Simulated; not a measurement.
## CrAgSe2

**The experiment.** The Crystallography Open Database holds a measured cell of trigonal CrAgSe2 (space group R3m) at 4.2 K (1973, doi:10.1016/S0022-4596(73)80018-0): a, c = 3.690, 21.024 Å, 20.66 Å³/atom.

Level of theory: DFT, PBE, scalar-relativistic, collinear spin; plane waves to 420 eV with PAW datasets, Γ-centred 10×10×10 mesh, 0.05 eV Gaussian smearing; PAW files: the program's generated set soft_2.

```yaml
crystal:
  lattice:
    - [1.87704, 1.08371, 7.02765]
    - [-1.87704, 1.08371, 7.02765]
    - [0.00000, -2.16742, 7.02765]
  atoms:
    - { symbol: Cr, position: [0.99543, 0.99543, 0.99543] }
    - { symbol: Ag, position: [0.14593, 0.14593, 0.14593] }
    - { symbol: Se, position: [0.26693, 0.26693, 0.26693] }
    - { symbol: Se, position: [0.72871, 0.72871, 0.72871] }
```

The chain of runs began from a cell as deposited in COD, expanded in volume.

Magnetic state: ferromagnetic, site spin moments Cr 2.83; Se -0.09, -0.05 μB.

The geometry was relaxed with PBE and stays fixed; the gap of the first row includes a band path, the others are on their meshes. A negative pressure means that the level wants a smaller cell.

| level | k-mesh | gap (eV) | P (GPa) | largest spin moment (μB) | rough cost (core-min) |
| --- | --- | --- | --- | --- | --- |
| PBE | 10×10×10 | 0.36 | 0.0 | 2.83 | – |

(1) And under r²SCAN (10×10×10, 500 eV): gap, the largest spin moment, pressure?

(2) What do the gap, the largest spin moment and the pressure become under PBEsol (10×10×10)?

(3) Give the gap, the largest spin moment and the pressure for PBE with spin–orbit coupling, moments started along [001] (10×10×10).

(4) And under HSE06 (6×6×6): gap, the largest spin moment, pressure?

(5) What do the gap, the largest spin moment and the pressure become under LDA (10×10×10)?

Answers:

(1) Gap 0.60 eV, pressure -0.6 GPa, largest spin moment 2.94 μB; cost about 5 core-minutes.

(2) Gap 0.27 eV, pressure -4.1 GPa, largest spin moment 2.84 μB.

(3) Gap 0.22 eV, pressure 0.0 GPa, largest spin moment 2.71 μB; cost roughly 14 core-minutes.

(4) Gap 1.08 eV, pressure -0.3 GPa, largest spin moment 3.03 μB; cost about 13 core-minutes.

(5) Gap 0.21 eV, pressure -6.8 GPa, largest spin moment 2.81 μB.

**Reading the ladder.**

To first order a pressure P at this geometry moves the equilibrium volume by ΔV/V ≈ P/B0, with B0 = 63 GPa from PBE's equation of state: r²SCAN −0.64/63.3 = −1.0 %, about 21.2 Å³/atom; PBEsol −4.06/63.3 = −6.4 %, about 20.1 Å³/atom; LDA −6.85/63.3 = −10.8 %, about 19.1 Å³/atom; HSE06 −0.28/63.3 = −0.4 %, about 21.3 Å³/atom (from 21.44). These are estimates, not relaxations, and those over 6 % overshoot where the cell shrinks, since it stiffens.

The database's cell has 20.66 Å³/atom; among these estimates r²SCAN comes closest, with PBEsol about as close.

The pressures rise from LDA over PBEsol to PBE. The gradient terms favour an uneven density and so weaken the binding; PBEsol's are smaller than PBE's, and LDA has none.

Spin–orbit coupling narrows the gap on the mesh by 0.14 eV: it mixes and splits the levels near the band edges, and the outer parts move into the gap.

HSE06 widens the gap from 0.36 to 1.08 eV (meshes differ): its quarter of short-range exact exchange removes part of the self-interaction that holds occupied states too high in PBE.

**Against experiment.** PBE gives 3.754, 21.083 Å and 21.44 Å³/atom, +3.8 % in volume (+1.3 % in length) from the database's cell. The axes miss by +1.7 %, +0.3 %. PBE usually overestimates volumes by a few per cent.

Site moments are integrated over atomic spheres, and over Gaussian weights of 0.5 Å with spin–orbit coupling, which catches less, so rows with and without it don't compare exactly; the coupling itself also lowers spin moments.

The run wasn't fully tested for a lower electronic state.

Levels after the first row that show no cost went on from its state.

With a Hubbard U or exact exchange the result depends on the state in which the open shell ends, and a lower one can't be excluded.

The hybrid's mesh is coarser. The hybrid's pressure is less tightly converged. Pressures are a third of the stress tensor's trace; costs are rough, on shared cores (Arm Neoverse V2).
